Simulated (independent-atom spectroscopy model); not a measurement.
**SmCuSeO: X-ray fluorescence**

Material: SmCuSeO, density 7.406 g/cm³ (from a DFT-relaxed cell). Calculated with the Sherman equation for a thick sample under monochromatic light: primary fluorescence only, ideal detector. Only a fixed set of main lines is modelled (Kα, Kβ; from Sc Lℓ, Lη, Lα, Lβ1-4,6,15, Lγ1-3; from Gd Mα and Mβ, which are rough), and Siegbahn partners within 80 eV are merged at their weighted mean. Lines under 1 keV or 0.3 % are left out.

Conditions: 20.216 keV photons, incidence 30°, take-off 60° from the surface.

```csv
energy (keV),assignment,relative intensity,depth (μm)
4.993,Sm Lℓ,0.39,3.4
5.633,"Sm Lα1,2",12.2,4.3
6.196,Sm Lβ4,1.8,5.2
6.206,Sm Lβ1,9.0,5.2
6.317,Sm Lβ3,2.7,5.4
6.587,"Sm Lβ2,15",2.7,5.8
7.183,Sm Lγ1,1.2,4.1
7.482,"Sm Lγ2,3",0.74,3.6
8.041,"Cu Kα1,2",28.1,3.8
8.905,"Cu Kβ1,3",4.6,4.6
11.208,"Se Kα1,2",100.0,5.9
12.494,"Se Kβ1,3",18.0,7.1
12.652,Se Kβ2,1.0,7.2
```

The depth is the 1/e sampling depth of each line in this geometry.

Question: How do the shares of the listed intensity compare with the atomic fractions?

Answer: Se: 65.2 % of the intensity, 25.0 % of the atoms; Cu: 17.9 % of the intensity, 25.0 % of the atoms; Sm: 16.8 % of the intensity, 25.0 % of the atoms. Excitation, fluorescence yield and absorption in the matrix differ from line to line. No peak is listed for O (not excited, outside the range or under the cut).
